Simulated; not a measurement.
Wanted: the native input for a run.

```yaml
Task: single point
Functional: PBE
Potentials_or_basis: built-in PAW
Cutoff: "420 eV (not typed: the program's choice for these potentials)"
k_mesh: 7 × 7 × 7
Occupations: gaussian, width 0.026 eV
Spin: no spin polarisation
```

Crystal: In2Au.

```
Au In
1.0
     0.00000    3.25100    3.25100
     3.25100    0.00000    3.25100
     3.25100    3.25100    0.00000
Au In
1 2
Cartesian
  0.0000 0.0000 0.0000
  4.8765 4.8765 4.8765
  1.6255 1.6255 1.6255
```

These files were run (other wordings do the same):

input.yaml

```yaml
crystal:
  lattice:
    - [0.0, 3.251, 3.251]
    - [3.251, 0.0, 3.251]
    - [3.251, 3.251, 0.0]
  atoms:
    - { symbol: Au, position: [0.0, 0.0, 0.0] }
    - { symbol: In, position: [0.75, 0.75, 0.75] }
    - { symbol: In, position: [0.25, 0.25, 0.25] }
hamiltonian:
  xc: pbe
  pseudopotentials: { kind: paw }
kpoints:
  mp_grid: { grid: [7, 7, 7] }
scf:
  occupations: { method: gaussian, width: 0.026 }
output:
  forces: true
  stress: true
  eigenvalues: true
```

Potentials or basis: built-in PAW.

Run with:

```bash
$ dft run input.yaml --threads 2 --pin off --max-ram 5632MiB --backend cpu --events-out ev --progress --plain --runs-dir out
```

It gave:

| Quantity | Value |
| --- | --- |
| Pressure | 5.7 GPa |
| Band gap on the k mesh | none (metal or under the smearing width) |

Wall time 2.2 s on 2 threads of Arm Neoverse V1, with other jobs on the host, peak memory 0.35 GiB.
